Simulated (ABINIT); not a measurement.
Crystal: ScAg.

```
Ag Sc
1.0
     3.41200    0.00000    0.00000
     0.00000    3.41200    0.00000
     0.00000    0.00000    3.41200
Ag Sc
1 1
Direct
  0.00000 0.00000 0.00000
  0.50000 0.50000 0.50000
```

- Program: ABINIT 10.8.3 (patched build)
- Task: single point
- Functional: PBE
- Potentials or basis: JTH PAW PBE v2.0
- Cutoff: 463 eV
- k mesh: 8 × 8 × 8
- Occupations: fermi-dirac, width 0.05 eV
- Spin: no spin polarisation

On this cell: pressure 1.6 GPa; largest force zero by symmetry; band gap on the k mesh none (metal or under the smearing width).

The same run follows on a disturbed copy (atoms moved at random, drawn with an rms of 0.05 Å):

```
Ag Sc
1.0
     3.41200    0.00000    0.00000
     0.00000    3.41200    0.00000
     0.00000    0.00000    3.41200
Ag Sc
1 1
Direct
  0.98275 0.01088 0.99545
  0.51690 0.50981 0.50554
```

**Question.** What changes?

**Answer.** The energy (extrapolated to zero smearing) moves by +12.2 meV/atom; pressure 1.9 GPa; largest force 0.400 eV/Å; band gap on the k mesh none (metal or under the smearing width).

Forces on the atoms (eV/Å):
```
Ag   0.383 -0.012  0.116
Sc  -0.383  0.012 -0.116
```

Stress tensor (GPa, compression positive):
```
 1.81 -0.02  0.16
-0.02  2.01 -0.01
 0.16 -0.01  2.00
```

Run times: of two timed runs behind this (PBE single point; inputs of 2 atoms), the shorter needed 22 s of wall time and the longer 95 s, on one thread of Arm Neoverse V2. Launch command: `abinit run.abi > log 2>&1`. The hosts were shared, so the times are rough.
